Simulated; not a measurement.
Levels of theory for Li₂CO₃ (C2/c)

All numbers come from an electronic-structure code. Calculated for a static, non-magnetic cell.

Structure: a 12-atom cell of Li₂CO₃ (C2/c) from a materials database, at its r2SCAN minimum. Space group C2/c (No. 15), monoclinic; a = 8.310 Å, b = 4.971 Å, c = 6.127 Å, β = 114.1° in the conventional setting, 9.63 Å³ an atom. Li has 4 O at 1.89–2.00 Å; C has 3 O at 1.27–1.29 Å; O has 1 C at 1.27 Å and 2 Li at 1.89 Å; O has 1 C at 1.29 Å and 3 Li at 1.94–2.00 Å.

```
Li C O
1.0
     4.15489   -2.48555   -0.01685
     4.15489    2.48555   -0.01685
    -2.47817    0.00000    5.60358
Li C O
4 2 6
Direct
  0.74936 0.64486 0.83695
  0.35514 0.25064 0.66305
  0.25064 0.35514 0.16305
  0.64486 0.74936 0.33695
  0.93414 0.06586 0.25000
  0.06586 0.93414 0.75000
  0.67811 0.32189 0.25000
  0.32189 0.67811 0.75000
  0.21156 0.08199 0.31366
  0.91801 0.78844 0.18634
  0.78844 0.91801 0.68634
  0.08199 0.21156 0.81366
```

Band edges at fixed r2SCAN geometry:

| level | k mesh | gap (eV) | kind | edges | least direct gap (eV) |
| --- | --- | --- | --- | --- | --- |
| r2SCAN | 6×6×6 | 5.84 | indirect | (1/3, -0.344, 0.010) → (-0.135, -0.135, 0.094) | 5.97 |
| HSE06 | 4×4×4 | 7.20 | indirect | (1/3, -0.344, 0.010) → (-0.135, -0.135, 0.094) | 7.34 |
| PBE0 | 4×4×4 | 7.99 | indirect | (1/3, -0.344, 0.010) → (-0.135, -0.135, 0.094) | 8.13 |

Wave cutoffs: 420 eV, 500 eV (r2SCAN).
Points off the special ones are mesh points or PBE's searched band edges, reused at the other levels. PBE's own run along the path (5.17 eV) came before the search for the edges and missed one, so it isn't listed.

With HSE06 the valence top lies at k = (1/3, -0.344, 0.010) and the conduction bottom at k = (-0.135, -0.135, 0.094), 7.20 eV higher; the smallest vertical gap, at Γ–M₂ (0.33 of the way from Γ), is 7.34 eV.

Among these functionals the gap stays indirect.

r2SCAN (ground state on 6×6×4): ε∞: a tensor with principal values 2.05, 2.48, 2.48. Born charges, averaged over directions: Li +1.06, C +2.07, O -1.41 to -1.37 e. The program notes that the ground state's band table doesn't vouch for all the bands that the response reads.

Coordinates of k points refer to the reciprocal vectors of the primitive cell of the runs.

The meshes of the hybrids are coarse, so their gaps aren't converged to the digits shown.

Timing: 7 timed runs behind this (inputs of 12 atoms) needed 8.9 to 57 s of wall time each (median 24 s), on one NVIDIA H100 GPU, with 2 threads of AMD EPYC 7R13 (Zen 3). Of these: r2SCAN single point, 8.9 s; PBE band structure, 10 s; r2SCAN relaxation, 16 s; PBE relaxation, 24 s; HSE06 single point, 54 s; PBE0 single point, 57 s. This isn't a like-for-like benchmark. The hosts were shared with other jobs. The program was a development build.
